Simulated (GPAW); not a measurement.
Runs of GPAW 26.7.0 on TaC. It takes space group Fm-3m (No. 225, cubic). The conventional cell has a = 4.446 Å, b = 4.446 Å, c = 4.446 Å, α = 90.00°, β = 90.00°, γ = 90.00°. Ta (site symmetry m-3m) has 6 C at 2.22 Å as nearest neighbours. C (site symmetry m-3m) has 6 Ta at 2.22 Å as nearest neighbours. 

```tsv
task	level	potentials or basis	spin	cell	k mesh	band path	band points	spin axis theta (degrees)	spin axis phi (degrees)	optimizer	gap on the mesh (eV)	pressure (GPa)	relaxed volume (Å³/atom)
band structure	PBEsol	PAW data sets generated in the run's folder for this functional, pw	SOC, no magnetisation	as given	7 × 7 × 7	GXWKGLUWLK,UX	60	0	0	-	-	-1.1	-
relaxation of cell and atoms	PBEsol	PAW data sets generated in the run's folder for this functional, pw	off	relaxed	10 × 10 × 10	-	-	-	-	BFGS	none	0.0	(b)
band structure	r2SCAN	GPAW PAW data sets (gpaw-data 1.2.1), pw	SOC, no magnetisation	as given	7 × 7 × 7	GXWKGLUWLK,UX	80	0	0	-	-	4.1	-
band structure	BLYP	PAW data sets generated in the run's folder for this functional, pw	off	as given	10 × 10 × 10	GXWKGLUWLK,UX	80	-	-	-	-	15.6	-
band structure	RPBE	the program's PAW data sets (release 1.2.1) made for this functional, pw	off	as given	10 × 10 × 10	GXWKGLUWLK,UX	100	-	-	-	-	(a)	-
band structure	LDA	the program's PAW data sets (release 1.2.1) made for this functional, pw	off	as given	10 × 10 × 10	GXWKGLUWLK,UX	60	-	-	-	-	-8.4	-
relaxation of cell and atoms	revPBE	the program's PAW data sets (release 1.2.1) made for this functional, pw	off	relaxed to -2 GPa	10 × 10 × 10	-	-	-	-	LBFGS	none	-2.0	-
relaxation of cell and atoms	RPBE	the program's PAW data sets (release 1.2.1) made for this functional, pw	off	relaxed	10 × 10 × 10	-	-	-	-	BFGS	none	0.2	11.38
```

Alike in all rows: cutoff (eV) 800; smearing fermi-dirac 0.05 eV.

Problem. Estimate the missing entries.

Solution. (a) 12.3; (b) 10.95.

Caveats: the real-space grid changes only in steps as the cell moves (some runs); spin-orbit coupling is left out, which moves the levels of the heavy elements (some runs); spin-orbit coupling was added after a scalar SCF, so levels and gaps hold it while energy, forces, pressure and moments don't (some runs); this program's spin-orbit splittings come out too wide for heavy elements (some runs); the PAW data sets were made with another functional, which shifts forces and pressure a little (some runs); so large a pressure means that the cell lies far from this level's equilibrium, or that cutoff or potentials fall short (some runs).

A k mesh can miss the band edges, and rows without SOC leave out spin-orbit coupling on Ta.

A gap of «none» marks a metal or a gap under the smearing width.

Runs at the PBE level aren't shown here.

Time and hardware: 8 timed runs behind this (inputs of 2 atoms) took 33 to 96 s of wall time each (median 55 s), on one thread of Arm Neoverse V1. For example: PBEsol band structure, 33 s; LDA band structure, 38 s; RPBE band structure, 50 s; PBEsol cell relaxation, 60 s; revPBE cell relaxation, 75 s; r2SCAN band structure, 96 s. Each time covers all that its run computed. The hosts were shared with other jobs, which can slow a run.
